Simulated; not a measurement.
Take a crystal in which Sc has been replaced by Ga on all its sites, with the cell rescaled by a rough guess (in some cases also distorted within its space group) and nothing relaxed:

```
CELL_PARAMETERS angstrom
-1.49170 1.49170 2.12975
1.49170 -1.49170 2.12975
1.49170 1.49170 -2.12975
ATOMIC_POSITIONS crystal
Ga 0.00000 0.00000 0.00000
H 0.75000 0.25000 0.50000
H 0.25000 0.75000 0.50000
H 0.50000 0.50000 0.00000
```

Computed with an electronic-structure code, DFT PBE, scalar-relativistic, plane waves, PAW.

Settings: cutoff 420 eV, Γ-centred mesh 20×20×20 on the computed 4-atom cell, Gaussian smearing of 0.10 eV; no spin polarisation.

(1) What pressure does the cell carry?

(2) Is it a metal on this mesh?

(3) What is its energy against the elements in their standard states?

Results:

(1) The pressure is 62.6 GPa (positive in compression), so the cell would expand.

(2) Yes, a band crosses the Fermi level.

(3) +1.127 eV/atom at this unrelaxed geometry, with the elements in the same functional.

Timing: 3 timed runs behind this (inputs of 2 to 4 atoms) needed 4.1 to 28 s of wall time each, on one thread (processor not recorded). Of these: PBE single point, 4.9 s. The program was a development build.
